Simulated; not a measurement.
# Structures of Rb2P3: which is lowest?

Plane-wave DFT with scalar-relativistic PAW potentials, cutoff 420 eV, Γ-centred meshes chosen by cell and gap, Gaussian smearing with energies taken to zero width. Every cell was relaxed (cell and atoms) in a run of its own, within the symmetry of its start. Functional: PBE.

Relaxed structures (starts from databases or built by putting these elements on another compound's sites):
A. R-3m, 5 atoms in the computed cell, a = 3.735 Å, c = 35.118 Å; sites (symmetry × multiplicity) Rb 3m × 6, P -3m × 3 + 3m × 6; start: built
B. P-3m1, 5 atoms in the computed cell, a = 3.707 Å, c = 11.769 Å; sites (symmetry × multiplicity) Rb 3m. × 2, P -3m. × 1 + 3m. × 2; start: built
C. Fmmm, 10 atoms in the computed cell, a = 9.095 Å, b = 9.790 Å, c = 14.875 Å; sites (symmetry × multiplicity) Rb 222 × 8 + m2m × 8, P .m. × 16 + mm2 × 8; start: database

Question: Rank them by energy. Could pressure change the order?

Answer:
| structure | group | E − E(lowest) (meV/atom) | V (Å³/atom) | gap on mesh (eV) |
| --- | --- | --- | --- | --- |
| C | Fmmm | 0.0 | 33.11 | 0.75 |
| B | P-3m1 | 588 | 28.01 | 0.00 |
| A | R-3m | 598 | 28.29 | 0.00 |

C is lowest, 588 meV/atom under B. B is denser by 5.10 Å³/atom, so pressure favours it: ΔE/ΔV, with ΔE in eV and 1 eV/Å³ = 160.2 GPa, gives about 18 GPa for equal enthalpy if both cells were rigid; at such pressures compression changes ΔV much, so this is a scale only. Other structures may lie lower than all of these, and vibrations aren't counted.

Cost: 3 timed runs behind this (PBE cell relaxation; inputs of 5 to 10 atoms) took 62 s to 3.6 min of wall time each, on one thread of Arm Neoverse V2. Launch command: `dft run input.yaml --threads 1 --pin off --max-ram 2560MiB --backend cpu --events-out ev --progress --plain --runs-dir out`. The hosts were shared with other jobs. The program was a development build.
